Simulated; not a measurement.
Set up this calculation, as the native input.

- Task: single point
- Functional: PBE
- Potentials or basis: built-in PAW
- Cutoff: 420 eV (not typed: the program's choice for these potentials)
- k mesh: 7 × 7 × 6
- Occupations: gaussian, width 0.019 eV
- Spin: no spin polarisation

Crystal: PbO (Litharge).

```xyz
4
Lattice="3.9900 0.0000 0.0000 0.0000 3.9900 0.0000 0.0000 0.0000 5.0100" Properties=species:S:1:pos:R:3 pbc="T T T"
Pb    1.9950    0.0000    3.8076
Pb    0.0000    1.9950    1.2024
O     1.9950    1.9950    0.0000
O     0.0000    0.0000    0.0000
```

The input as run:

input.yaml

```yaml
crystal:
  lattice:
    - [3.99, 0.0, 0.0]
    - [0.0, 3.99, 0.0]
    - [0.0, 0.0, 5.01]
  atoms:
    - { symbol: Pb, position: [0.5, 0.0, 0.76] }
    - { symbol: Pb, position: [0.0, 0.5, 0.24] }
    - { symbol: O, position: [0.5, 0.5, 0.0] }
    - { symbol: O, position: [0.0, 0.0, 0.0] }
hamiltonian:
  xc: pbe
  pseudopotentials: { kind: paw }
kpoints:
  mp_grid: { grid: [7, 7, 6] }
scf:
  occupations: { method: gaussian, width: 0.019 }
output:
  forces: true
  stress: true
  eigenvalues: true
```

Potentials or basis: built-in PAW.

Command:

```console
$ dft run input.yaml --threads 2 --pin off --max-ram 5632MiB --backend cpu --events-out ev --progress --plain --runs-dir out
```

It gave:

The pressure is 3.0 GPa. The largest force is 0.010 eV/Å and the band gap on the k mesh is 1.41 eV, indirect (least direct gap 2.39 eV).

Caveat: odd divisions of the mesh miss points on the zone boundary, where band edges often lie, so the gap on the mesh can be too wide; the pressure holds a Pulay correction of +0.3 GPa for the finite cutoff; spin-orbit coupling is left out, which as a rule narrows the gap of such compounds by several tenths of an eV.

Run time: 8.6 s on 2 threads of Intel(R) Xeon(R) Processor @ 2.50GHz (Skylake/Cascade Lake) (shared host), peak memory 0.39 GiB.
